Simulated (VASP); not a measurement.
# Compounds in the rock-salt structure: A machine-learned force field tested on fresh DFT frames

PBE, machine-learned force field (refit, tested on fresh DFT frames), VASP 6.6.1. k mesh: 2 × 2 × 2. Cutoff, mesh and other numerical settings are chosen for each system.

| System | Temperature the field is meant for (K) | Force error on fresh DFT frames (meV/Å) | Energy error on fresh frames (meV/atom) | Stress error on fresh frames (kbar) | Force error on the frames not used to choose settings (meV/Å) |
|---|---|---|---|---|---|
| LiH | 630 | 6.7 | 0.08 | 0.33 | 5.9 |
| LiH | 500 | 4.5 | 0.46 | 0.17 | 4.5 |
| LiH | 300 | 2.6 | 1.58 | 0.49 | 2.7 |
| NaH | 300 | 2.2 | 0.03 | 0.08 | 2.1 |
| MgS | 300 | 5.8 | 0.36 | 0.16 | 6.1 |
| CaS | 300 | 5.3 | 0.10 | 0.21 | 5.1 |

Limits: noted for LiH, NaH, MgS: the test rests on 8 frames at one temperature; noted for LiH, CaS: the test rests on 14 frames at one temperature.

## Input for LiH

INCAR.step1:
```
LCHARG = False
LWAVE = False
ML_LMLFF = True
ML_MODE = refit
```

INCAR.step2:
```
IBRION = 0
ISIF = 2
ISYM = 0
LANGEVIN_GAMMA = 10 10
LCHARG = False
LWAVE = False
MDALGO = 3
ML_IERR = 50
ML_LMLFF = True
ML_MODE = run
ML_OUTBLOCK = 10
NSW = 4000
POTIM = 0.5
RANDOM_SEED = 4711 0 0
TEBEG = 630
TEEND = 630
```

INCAR.step3:
```
ALGO = Normal
EDIFF = 1E-6
ENCUT = 330
GGA = PE
IBRION = 11
ISIF = 2
ISMEAR = 0
ISYM = 0
KPAR = 4
LASPH = True
LCHARG = False
LREAL = Auto
LWAVE = False
NCORE = 2
NELM = 80
NELMIN = 4
NSW = 8
PREC = Normal
SIGMA = 0.05
```

INCAR.step4:
```
IBRION = 11
ISIF = 2
ISYM = 0
LCHARG = False
LWAVE = False
ML_IERR = 1
ML_LMLFF = True
ML_MODE = run
ML_OUTPUT_MODE = 1
NSW = 8
```

KPOINTS.step1:
```
k-points
0
Gamma
  1 1 1
```

KPOINTS.step3:
```
k-points
0
Monkhorst-Pack
  2 2 2
```

POSCAR.step1:
```
LiH
1.0
   -4.0735000000      4.0735000000      4.0735000000
    4.0735000000     -4.0735000000      4.0735000000
    4.0735000000      4.0735000000     -4.0735000000
Li H
16 16
Direct
    0.0000000000      0.2500000000      0.7500000000
    0.0000000000      0.5000000000      0.5000000000
    0.0000000000      0.7500000000      0.2500000000
    0.2500000000      0.0000000000      0.7500000000
    0.0000000000      0.0000000000      0.0000000000
    0.2500000000      0.2500000000      0.5000000000
    0.2500000000      0.5000000000      0.2500000000
    0.5000000000      0.7500000000      0.7500000000
    0.2500000000      0.7500000000      0.0000000000
    0.5000000000      0.0000000000      0.5000000000
    0.5000000000      0.2500000000      0.2500000000
    0.7500000000      0.5000000000      0.7500000000
    0.5000000000      0.5000000000      0.0000000000
    0.7500000000      0.7500000000      0.5000000000
    0.7500000000      0.0000000000      0.2500000000
    0.7500000000      0.2500000000      0.0000000000
    0.5000000000      0.7500000000      0.2500000000
    0.5000000000      0.0000000000      0.0000000000
    0.5000000000      0.2500000000      0.7500000000
    0.7500000000      0.5000000000      0.2500000000
    0.5000000000      0.5000000000      0.5000000000
    0.7500000000      0.7500000000      0.0000000000
    0.7500000000      0.0000000000      0.7500000000
    0.0000000000      0.2500000000      0.2500000000
    0.7500000000      0.2500000000      0.5000000000
    0.0000000000      0.5000000000      0.0000000000
    0.0000000000      0.7500000000      0.7500000000
    0.2500000000      0.0000000000      0.2500000000
    0.0000000000      0.0000000000      0.5000000000
    0.2500000000      0.2500000000      0.0000000000
    0.2500000000      0.5000000000      0.7500000000
    0.2500000000      0.7500000000      0.5000000000
```

POSCAR.step2:
```
LiH
1.0
   -4.073485454702      4.073485454702      4.073485454702
    4.073485454702     -4.073485454702      4.073485454702
    4.073485454702      4.073485454702     -4.073485454702
Li H
16 16
Direct
    0.000000000000      0.250000000000      0.750000000000
    0.000000000000      0.500000000000      0.500000000000
    0.000000000000      0.750000000000      0.250000000000
    0.250000000000      0.000000000000      0.750000000000
    0.000000000000      0.000000000000      0.000000000000
    0.250000000000      0.250000000000      0.500000000000
    0.250000000000      0.500000000000      0.250000000000
    0.500000000000      0.750000000000      0.750000000000
    0.250000000000      0.750000000000      0.000000000000
    0.500000000000      0.000000000000      0.500000000000
    0.500000000000      0.250000000000      0.250000000000
    0.750000000000      0.500000000000      0.750000000000
    0.500000000000      0.500000000000      0.000000000000
    0.750000000000      0.750000000000      0.500000000000
    0.750000000000      0.000000000000      0.250000000000
    0.750000000000      0.250000000000      0.000000000000
    0.500000000000      0.750000000000      0.250000000000
    0.500000000000      0.000000000000      0.000000000000
    0.500000000000      0.250000000000      0.750000000000
    0.750000000000      0.500000000000      0.250000000000
    0.500000000000      0.500000000000      0.500000000000
    0.750000000000      0.750000000000      0.000000000000
    0.750000000000      0.000000000000      0.750000000000
    0.000000000000      0.250000000000      0.250000000000
    0.750000000000      0.250000000000      0.500000000000
    0.000000000000      0.500000000000      0.000000000000
    0.000000000000      0.750000000000      0.750000000000
    0.250000000000      0.000000000000      0.250000000000
    0.000000000000      0.000000000000      0.500000000000
    0.250000000000      0.250000000000      0.000000000000
    0.250000000000      0.500000000000      0.750000000000
    0.250000000000      0.750000000000      0.500000000000
```

POSCAR.step3:
```
LiH
1.0
   -4.073485000000      4.073485000000      4.073485000000
    4.073485000000     -4.073485000000      4.073485000000
    4.073485000000      4.073485000000     -4.073485000000
Li H
16 16
Direct
   -0.044194840000      0.314149610000      0.782979010000
   -0.020600530000      0.557095720000      0.517748140000
    0.000552080000      0.799149500000      0.262971320000
    0.180794090000     -0.012203420000      0.722956640000
   -0.052476560000     -0.015443490000      0.001444790000
    0.219250520000      0.281849080000      0.540765510000
    0.174040740000      0.507491250000      0.266554000000
    0.469209950000      0.774906150000      0.780335880000
    0.214224700000      0.786743900000     -0.000501910000
    0.436258340000     -0.007085240000      0.506338070000
    0.475001350000      0.292366500000      0.280565340000
    0.716429720000      0.500538970000      0.717692690000
    0.443154550000      0.509707040000      0.003615990000
    0.675949330000      0.763280490000      0.516858430000
    0.709537430000      0.041654210000      0.238266860000
    0.711217350000      0.309344630000      0.044994550000
    0.403571780000      0.710549400000      0.209584900000
    0.489846340000      0.045787370000      0.047502780000
    0.475551680000      0.260947570000      0.715674940000
    0.709456040000      0.565067990000      0.260518340000
    0.497163890000      0.553523990000      0.515223500000
    0.720665950000      0.783797610000     -0.003563420000
    0.721606460000      0.060254960000      0.800704080000
   -0.038658930000      0.278725010000      0.279960560000
    0.728247370000      0.265579660000      0.517680320000
   -0.027566770000      0.543633270000      0.026818850000
   -0.052560590000      0.777128900000      0.749074480000
    0.224369110000      0.057160500000      0.226002880000
   -0.005241310000     -0.007034600000      0.473823390000
    0.183714360000      0.276580090000     -0.024070620000
    0.221879160000      0.532567190000      0.744098450000
    0.212995180000      0.783377710000      0.497373510000
```

POSCAR.test:
```
 -0.014825490000    0.264041130000    0.827091700000
  0.005609370000    0.537324370000    0.587840460000
 -0.020230140000    0.716538500000    0.294073140000
  0.206083840000   -0.020930570000    0.794850320000
 -0.036159440000   -0.034707960000   -0.003537330000
  0.252437790000    0.225453260000    0.523340260000
  0.254984750000    0.535909170000    0.345280030000
  0.490503120000    0.747017430000    0.815592500000
  0.271660550000    0.776429320000    0.030214340000
  0.480118100000   -0.015650120000    0.540069800000
  0.484889280000    0.233111270000    0.292450140000
  0.688237540000    0.493534340000    0.778877250000
  0.441293030000    0.436675260000    0.010448500000
  0.725368840000    0.746772640000    0.566898390000
  0.749912220000   -0.044789060000    0.277437070000
  0.731785560000    0.233594400000    0.034033260000
  0.491719890000    0.764711580000    0.277475180000
  0.468000490000   -0.026018020000   -0.009849050000
  0.480968700000    0.251057700000    0.794495400000
  0.687780640000    0.479182740000    0.303039230000
  0.479806410000    0.495209120000    0.553619190000
  0.735818430000    0.734795230000    0.041814880000
  0.758650330000    0.003690840000    0.801212740000
  0.018081470000    0.279608360000    0.289223130000
  0.726363750000    0.267968510000    0.528857610000
 -0.051034070000    0.509167670000    0.033679610000
  0.008032300000    0.761835210000    0.801457020000
  0.228024140000   -0.029876080000    0.259903950000
 -0.039045680000   -0.053941540000    0.486454440000
  0.256622170000    0.263942800000    0.057592240000
  0.256124930000    0.550114030000    0.812953050000
  0.258672260000    0.811069420000    0.624068120000

 -0.053113750000    0.268790000000    0.795490410000
 -0.127378560000    0.447334130000    0.494678670000
 -0.108548970000    0.751789500000    0.324711470000
  0.126599890000   -0.035905390000    0.771857140000
 -0.066469410000    0.020432210000    0.042245700000
  0.169852890000    0.209119150000    0.500132370000
  0.203738540000    0.526500590000    0.336313740000
  0.438941840000    0.721266900000    0.805542520000
  0.159208390000    0.713463000000    0.018273900000
  0.385001160000   -0.064020190000    0.468135920000
  0.371902850000    0.227631510000    0.248054000000
  0.641297410000    0.482518800000    0.823915090000
  0.387166130000    0.453026700000   -0.010855720000
  0.671492680000    0.773089010000    0.575406300000
  0.643583850000   -0.009254750000    0.246940510000
  0.605865460000    0.218268810000   -0.026192630000
  0.430377280000    0.742634600000    0.240291010000
  0.398198070000    0.001708830000    0.016591600000
  0.339372960000    0.228167080000    0.748424340000
  0.621163630000    0.470816030000    0.300250850000
  0.408601100000    0.508734650000    0.563073240000
  0.636297120000    0.703625090000    0.008205720000
  0.686605630000   -0.027280680000    0.811031770000
 -0.090248510000    0.240327120000    0.276845840000
  0.654859330000    0.188015450000    0.480293720000
 -0.071232810000    0.462084110000   -0.005938850000
 -0.123772110000    0.729004260000    0.761434670000
  0.121845600000   -0.031692890000    0.257536000000
 -0.090422560000   -0.014816930000    0.535169140000
  0.164097660000    0.259902980000    0.056525690000
  0.147389360000    0.504958140000    0.768408570000
  0.124100820000    0.715793490000    0.497896960000

 -0.140895270000    0.259228940000    0.738573360000
 -0.147690450000    0.485903860000    0.486718510000
 -0.086895520000    0.772010120000    0.254545630000
  0.158394270000    0.025900240000    0.748622910000
 -0.141758460000   -0.026247220000   -0.059985070000
  0.156018160000    0.225146300000    0.495539380000
  0.175310210000    0.527201880000    0.316583810000
  0.344023570000    0.737723380000    0.758584900000
  0.135676740000    0.729536130000    0.021649810000
  0.371070150000   -0.019650520000    0.499791170000
  0.366405990000    0.215466230000    0.203506140000
  0.611710710000    0.507181920000    0.715469910000
  0.398819180000    0.492636760000   -0.012461890000
  0.629287040000    0.756595920000    0.519510210000
  0.665905530000   -0.005101900000    0.248278010000
  0.682217360000    0.286948750000    0.014952560000
  0.413181380000    0.781101560000    0.279545580000
  0.418176070000    0.052848030000   -0.008626130000
  0.364140770000    0.229274080000    0.735840990000
  0.688865250000    0.508944930000    0.256475670000
  0.383194930000    0.501377790000    0.520264660000
  0.652748380000    0.810191460000    0.000206420000
  0.694278750000    0.023876160000    0.771379700000
 -0.073453700000    0.246000940000    0.235274070000
  0.630925340000    0.235003180000    0.471937180000
 -0.127173060000    0.551279270000    0.000189420000
 -0.102632360000    0.754694570000    0.720341760000
  0.127024330000   -0.025009020000    0.209931960000
 -0.066990370000    0.032148070000    0.511267660000
  0.148392790000    0.272493840000    0.011301460000
  0.134523570000    0.502921020000    0.744800020000
  0.158421220000    0.730821120000    0.479176100000

 -0.028954090000    0.298016010000    0.799707400000
 -0.066396350000    0.560510250000    0.540927100000
  0.009889390000    0.803043280000    0.245020660000
  0.225875400000    0.029816530000    0.778917280000
 -0.034490110000    0.079215720000    0.029917150000
  0.205138310000    0.346065640000    0.572553610000
  0.235855540000    0.598823560000    0.304448160000
  0.450556270000    0.793286340000    0.718805740000
  0.280888190000    0.834250830000    0.041770980000
  0.473886380000    0.074760360000    0.525235100000
  0.479625010000    0.318642780000    0.305453900000
  0.724896240000    0.554830780000    0.759583240000
  0.495124750000    0.563026490000    0.013081180000
  0.764582650000    0.830152670000    0.519278240000
  0.736755360000    0.061848670000    0.295954060000
  0.692758260000    0.289868490000    0.033012090000
  0.501538180000    0.813133710000    0.287095960000
 [... further structures ...]
```

1 further input file isn't shown.

Commands (each step's output is kept before the next begins):
```
cat potpaw_PBE.64/Li/POTCAR potpaw_PBE.64/H/POTCAR > POTCAR
cp ../ML_AB.train ML_AB
cp INCAR.step1 INCAR
cp KPOINTS.step1 KPOINTS
cp POSCAR.step1 POSCAR
mpirun -np 8 vasp_gam > vasp.out
cp ML_FFN ../ML_FF.fit
cp ML_FFN ML_FF
cp INCAR.step2 INCAR
cp POSCAR.step2 POSCAR
mpirun -np 8 vasp_gam > vasp.out
# POSCAR.test: 7 further structures after the one in POSCAR, taken evenly from XDATCAR of a force-field run
cp INCAR.step3 INCAR
cp KPOINTS.step3 KPOINTS
cp POSCAR.step3 POSCAR
mpirun -np 8 vasp_std < POSCAR.test > vasp.out
# POSCAR.test: 7 further structures after the one in POSCAR, taken evenly from XDATCAR of a force-field run
cp INCAR.step4 INCAR
cp KPOINTS.step1 KPOINTS
mpirun -np 8 vasp_gam < POSCAR.test > vasp.out
```

Cost: 6 timed runs behind this (inputs of 16 to 64 atoms) took 29 s to 5.3 min of wall time each (median 3.8 min), on 4 to 8 MPI ranks of various AMD EPYC and Intel Xeon processors. The hosts were shared with other jobs, which can slow a run.
